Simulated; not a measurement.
A first try at a ranking of polymorphs by energy of 2 structures of TlS, using the program's Python interface.

Run as a notebook:

In [1]:
```python
import dft as az
import numpy as np
import pandas as pd
```

In [2]:
```python
PHASES = {
    "R-3m": (
        [(2.001334, 1.155471, 7.303517), (-2.001334, 1.155471, 7.303517), (0.0, -2.310942, 7.303517)],
        [
            ("Tl", (0.0, 0.0, 0.0)),
            ("Tl", (0.5, 0.5, 0.5)),
            ("S", (0.735103, 0.735103, 0.735103)),
            ("S", (0.264897, 0.264897, 0.264897)),
        ],
    ),
    "Pm-3m": (
        [(3.595635, 0.0, 0.0), (0.0, 3.595635, 0.0), (0.0, 0.0, 3.595635)],
        [
            ("Tl", (0.5, 0.5, 0.5)),
            ("S", (0.0, 0.0, 0.0)),
        ],
    ),
}


def build(vectors, sites):
    crystal = az.Crystal(lattice=az.Lattice.of(vectors))
    for symbol, position in sites:
        crystal = crystal.atom(symbol, position)
    return crystal
```

In [3]:
```python
def compute(name, crystal):
    calc = crystal.calculation()
    calc = calc.functional(az.Functional.PBESOL)
    calc = calc.basis(420)
    calc = calc.scf(tolerance=1e-09)
    calc = calc.kpoints(spacing=0.16)
    calc = calc.occupations("fermi_dirac", width=0.02)
    calc = calc.stress()
    calc = calc.band_table()
    return calc.run(threads=1)
```

In [4]:
```python
def gap_ev(outcome):
    # nan where the run reports no band edges: a metal, overlapping bands, or a gap that is small against the smearing
    edges = outcome.report.get("band_edges_ev")
    return edges[1] - edges[0] if edges else float("nan")
```

In [5]:
```python
def pressure_gpa(outcome):
    return float(np.trace(outcome.report["stress_gpa"]) / 3)
```

In [6]:
```python
phases = {name: build(*cell) for name, cell in PHASES.items()}

done = {name: compute(name, crystal) for name, crystal in phases.items()}
```
```text
DeckWarning: output.stress: scf.convergence.dr2_threshold = 1e-9 eV is looser than the 4e-10 eV advised for a printed stress (1e-10 eV for each atom of the cell: 4). What an SCF threshold leaves in a stress goes as its square root, and in the free energy as [...]
DeckWarning: output.stress: scf.convergence.dr2_threshold = 1e-9 eV is looser than the 2e-10 eV advised for a printed stress (1e-10 eV for each atom of the cell: 2). What an SCF threshold leaves in a stress goes as its square root, and in the free energy as [...]
```

In [7]:
```python
energy = {name: o.report["energy_sigma0_ev"] for name, o in done.items()}
lowest = min(energy.values())
rows = [(name, len(o.lattice.sites), 1000 * (energy[name] - lowest), gap_ev(o), pressure_gpa(o)) for name, o in done.items()]
rows.sort(key=lambda row: row[2])
print(pd.DataFrame(rows, columns=["phase", "atoms", "dE (meV/atom)", "gap (eV)", "P (GPa)"]).round(4).to_string(index=False))
```
```text
phase  atoms  dE (meV/atom)  gap (eV)  P (GPa)
 R-3m      4   0.000000e+00       NaN  -1.8502
Pm-3m      2   1.218145e+07       NaN  -3.2449
```

No error stopped it. What is wrong with the input all the same?

The fault: energies of cells with unlike numbers of atoms are compared without dividing by the count. The correction:

```diff
--- before
+++ after
@@
 # %%
-energy = {name: o.report["energy_sigma0_ev"] for name, o in done.items()}
+energy = {name: o.report["energy_sigma0_ev"] / len(o.lattice.sites) for name, o in done.items()}
 lowest = min(energy.values())
```

Run as a notebook:

(earlier cells as before)

In [7]:
```python
energy = {name: o.report["energy_sigma0_ev"] / len(o.lattice.sites) for name, o in done.items()}
lowest = min(energy.values())
rows = [(name, len(o.lattice.sites), 1000 * (energy[name] - lowest), gap_ev(o), pressure_gpa(o)) for name, o in done.items()]
rows.sort(key=lambda row: row[2])
print(pd.DataFrame(rows, columns=["phase", "atoms", "dE (meV/atom)", "gap (eV)", "P (GPa)"]).round(4).to_string(index=False))
```
```text
phase  atoms  dE (meV/atom)  gap (eV)  P (GPa)
 R-3m      4         0.0000       NaN  -1.8502
Pm-3m      2       221.7919       NaN  -3.2449
```

Caveats:
- Pressure is positive in compression.
- The cells come from databases of deposited and of computed structures, and not all need be stable phases.
- Levels are Kohn-Sham eigenvalues on this mesh, without spin-orbit coupling.
- Warnings are shown shortened and without file and line.
- The ranking holds among these structures alone, at zero temperature; the ground state may be another structure. Differences under 10 to 15 meV an atom lie within the error of mesh and functional.
- Wall time of the script: 28 s on 1 thread of Arm Neoverse V1, on a shared host, peak memory 0.69 GiB.
